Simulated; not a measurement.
**Th2Fe2Si2C (C2/m): zero-pressure volume and bulk modulus with RPBE + D4**

One table from this session's results is given with a row withheld; the runs are named, their logs left out.

Program: an electronic-structure code. Level of theory: DFT RPBE + D4, scalar-relativistic, plane waves, PAW. These are calculated values, not measurements.

14 further runs of the same task are left out: 1 that didn't finish, 13 set aside as unsound or not needed.

### The system as given

Symmetry: C2/m, No. 12, monoclinic system. The conventional cell has a = 10.901 Å, b = 3.992 Å, c = 7.051 Å, α = 90.00°, β = 129.66°, γ = 90.00°. C (site symmetry 2/m) is surrounded by 2 Fe at 1.81 Å. Fe (site symmetry m) has 1 C at 1.81 Å and 3 Si at 2.33 to 2.34 Å as nearest neighbours. Si (site symmetry m) is surrounded by 3 Fe at 2.33 to 2.34 Å and 5 Th at 3.03 to 3.14 Å. Around Th (site symmetry m) lie 2 C at 2.66 Å and 5 Si at 3.03 to 3.14 Å and 3 Fe at 3.04 to 3.22 Å.

Structure file:

```cif
data_structure
_symmetry_space_group_name_H-M 'P 1'
_symmetry_Int_Tables_number 1
_cell_length_a 5.8044
_cell_length_b 5.8044
_cell_length_c 7.0508
_cell_angle_alpha 126.817
_cell_angle_beta 126.817
_cell_angle_gamma 40.227
_cell_volume 118.11
loop_
_atom_site_label
_atom_site_type_symbol
_atom_site_fract_x
_atom_site_fract_y
_atom_site_fract_z
_atom_site_occupancy
C1 C 0.00000 0.00000 0.00000 1
Fe1 Fe 0.80708 0.80708 0.92412 1
Fe2 Fe 0.19292 0.19292 0.07588 1
Si1 Si 0.82532 0.82532 0.27313 1
Si2 Si 0.17468 0.17468 0.72687 1
Th1 Th 0.44197 0.44197 0.70204 1
Th2 Th 0.55803 0.55803 0.29796 1
```

An earlier run at PBE left this cell at 16.873 Å³/atom and -0.05 GPa (6×6×4 mesh), no gap, no moment left.

Set-up of the first run:

Input file input.yaml:

```yaml
crystal:
  lattice:
    - [5.4504054831, -1.9960087784, 0.0172977695]
    - [5.4504054831, 1.9960087784, 0.0172977695]
    - [-4.5168778215, 0.0, 5.4140536315]
  atoms:
    - { symbol: C, position: [0.0, 0.0, 0.0] }
    - { symbol: Fe, position: [0.807075435, 0.807075435, 0.9241204376], spin: 0.05 }
    - { symbol: Fe, position: [0.192924565, 0.192924565, 0.0758795624], spin: 0.05 }
    - { symbol: Si, position: [0.8253242533, 0.8253242533, 0.273126547] }
    - { symbol: Si, position: [0.1746757467, 0.1746757467, 0.726873453] }
    - { symbol: Th, position: [0.4419683545, 0.4419683545, 0.7020385299] }
    - { symbol: Th, position: [0.5580316455, 0.5580316455, 0.2979614701] }
basis:
  ecutwfc: 420
  ecutrho_ratio: 4
kpoints:
  mp_grid: { grid: [6, 6, 4] }
hamiltonian:
  xc: rpbe
  dispersion: d4
scf:
  occupations: { method: gaussian, width: 0.05 }
output:
  forces: true
  stress: true
  eigenvalues: true
  populations: true
magnetization:
  spin_polarized: true
relax:
  f_tol: 0.02
  max_steps: 40
  cell: { stress_tol: 0.2, fix: [volume] }
checkpoint:
  read: start.run
  write: ck
  compress: false
  write_wavefunctions: false
  write_every: 100000
```

start.run holds the state of a PBE run on this cell.

Command:

```
$ dft run input.yaml --threads 8 --pin off --max-ram 12288MiB --backend cpu --events-out ev --progress --plain --runs-dir out
```

Among the steps run: At the given cell; Stepping to 16.314 Å³/atom; Stepping to 16.154 Å³/atom; Volume × 1.02 of the new zero; Volume × 1.04 of the new zero; Volume × 1.06 of the new zero; Volume × 1.08 of the new zero.

One of the session's tables, all rows but one given; the rest of the session is left out.

It belongs to the step «Energy and pressure against volume». 

```
volume (Å³/atom)  energy (meV/atom)  pressure (GPa)
          16.154               0.00            0.02
          16.477               2.49           -2.42
          16.800               9.66           -4.57
          17.123                  ?               ?
          17.447              35.89           -8.36
```

Q: Estimate the row for volume (Å³/atom) = 17.123 from the others.

Worked estimate for «energy (meV/atom)». A straight line through the neighbours (16.800, 9.66) and (17.447, 35.89) gives 9.66 + (35.89 − 9.66) × (17.123 − 16.800) / (17.447 − 16.800) = 22.75; a parabola fitted to 3 rows on both sides gives 20.78.

As computed: energy (meV/atom): 20.90; pressure (GPa): -6.53. In «energy (meV/atom)» the line misses by +1.85 and the parabola by -0.12.

Limits of these values: Warnings in the runs' records: seeded moment not kept.

Time and hardware: 8 of the runs behind this (inputs of 7 atoms) took 23 to 51 s of wall time each (median 44 s), on 8 threads of Arm Neoverse V2. Among them: PBE fixed-volume relaxation, 26 s. The hosts were shared, so the times are rough. The program was a development build.
